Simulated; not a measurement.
## YOF: computed properties

All numbers below come from DFT PBE, scalar-relativistic, plane waves, PAW.

Cutoff 420 eV; k points 6×6×4 on the computed 6-atom cell (Γ-centred); Gaussian smearing, width 0.02 eV; no spin polarisation.

The structure is relaxed at this level of theory with its symmetry kept. Whether it is the stable form of this composition wasn't checked.

```
Y O F
1.0
     3.85978    0.00000    0.00000
     0.00000    3.85978    0.00000
     0.00000    0.00000    5.49972
Y O F
2 2 2
Direct
  0.50000 0.00000 0.70956
  0.00000 0.50000 0.29044
  0.00000 0.00000 0.50000
  0.50000 0.50000 0.50000
  0.50000 0.50000 0.00000
  0.00000 0.00000 0.00000
```

```json
{
 "Space group": "P4/nmm (No. 129)",
 "Volume per atom": "13.66 Å³",
 "Formation energy from the elements' standard states (uncorrected)": "-3.861 eV/atom",
 "Kohn–Sham band gap": "5.05 eV",
 "Löwdin character of the top 1 eV of the valence band": "O 2p 86 %, Y 4d 7 %",
 "Löwdin character of the lowest 1 eV of the conduction band": "Y 4d 80 %, O 2p 8 %",
 "Bader charges (e)": "Y (2 in the cell) 2.23, O (2 in the cell) -1.38, F (2 in the cell) -0.84"
}
```

Run times: 4 timed runs behind this (inputs of 2 to 6 atoms) took 3.8 to 39 s of wall time each, on one thread of Intel Xeon 6975P-C (Granite Rapids), where recorded. For example: PBE single point, 30 s. Some hosts were shared, so the times are rough. The program was a development build.
